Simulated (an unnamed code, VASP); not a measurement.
# Two plane-wave programs on AlNi3

File INCAR:

```
PREC = Accurate
ENCUT = 520
EDIFF = 1E-7
ISMEAR = 0
SIGMA = 0.1
LREAL = F
LASPH = T
NELM = 150
ALGO = Normal
ISIF = 2
LWAVE = F
LCHARG = F
ISPIN = 2
MAGMOM = 0 2 2 2
LORBIT = 11
LMAXMIX = 4
GGA = PS
NBANDS = 28
```

Contents of KPOINTS:

```
Automatic mesh
0
Gamma
  6 6 6
```

The input POSCAR:

```
AlNi3
1.0
    3.5230547267      0.0000000000      0.0000000000
    0.0000000000      3.5230547267      0.0000000000
    0.0000000000      0.0000000000      3.5230547267
Al Ni
1 3
Direct
    0.0000000000      0.0000000000      0.0000000000
    0.0000000000      0.5000000000      0.5000000000
    0.5000000000      0.0000000000      0.5000000000
    0.5000000000      0.5000000000      0.0000000000
```

Input for the unnamed code:

```yaml
crystal:
  lattice:
    - [3.5230547267, 0.0, 0.0]
    - [0.0, 3.5230547267, 0.0]
    - [0.0, 0.0, 3.5230547267]
  atoms:
    - { symbol: Al, position: [0.0, 0.0, 0.0] }
    - { symbol: Ni, position: [0.0, 0.5, 0.5], spin: 2.0 }
    - { symbol: Ni, position: [0.5, 0.0, 0.5], spin: 2.0 }
    - { symbol: Ni, position: [0.5, 0.5, 0.0], spin: 2.0 }
basis:
  ecutwfc: 420
kpoints:
  mp_grid: { grid: [6, 6, 6] }
hamiltonian:
  xc: pbesol
scf:
  occupations: { method: gaussian, width: 0.1 }
  lower_state_search: "off"
output:
  forces: true
  stress: true
  eigenvalues: true
  populations: true
magnetization:
  spin_polarized: true
```

The cell is a database's computed one.

Alike in both runs: task single point; functional PBEsol; k mesh 6 × 6 × 6; occupations gaussian, width 0.1 eV; collinear spin.

|  | VASP | unnamed code |
| --- | --- | --- |
| version | VASP 6.6.1 | unnamed code |
| potentials or method | VASP PAW PBE potentials, release 64 (Al, Ni) | scalar-relativistic, plane waves, PAW |
| plane-wave cutoff (eV) | 520 | 420 |
| valence electrons in the cell | 33 | 57 |

The unnamed code gave:

| Quantity | Value |
| --- | --- |
| gap on the k mesh at the Fermi level (eV) | none |
| pressure (GPa) | -0.6 |
| net moment per atom (μB) | 0.18 |
| size of the moment on the site where the two differ most (μB) | 0.26 |

**Question.** Estimate VASP's values.

**Answer.** gap on the k mesh at the Fermi level (eV): none; pressure (GPa): -0.5; net moment per atom (μB): 0.17; size of the moment on the site where the two differ most (μB): 0.24.

Site moments also hang on the region over which each program counts them. A gap of «none» marks a metal or a gap that the smearing closes. With one functional, cell and mesh, what is left measures potentials, basis and numerics. The two sets of potentials don't hold the same shells in valence.

Caveats: the PAW data sets were made with another functional, which shifts forces and pressure a little (VASP).

How long it took:

|  | unnamed code | VASP |
| --- | --- | --- |
| wall time | 3.4 s | not given |
| run on | 1 thread | 1 core |
| processor | Intel Xeon 6975P-C (Granite Rapids) | Intel Xeon 6975P-C (Granite Rapids) |
| launch command | `dft run input.yaml --threads 1 --pin off --max-ram 2560MiB --backend cpu --events-out ev --progress --plain --runs-dir out` | `mpirun -np 1 vasp_std > vasp.out` |

Each time is that of a single run on a host shared with other jobs, which can slow it. A run may also have computed things that aren't shown. The unnamed code was a development build. These times show the scale of the cost.
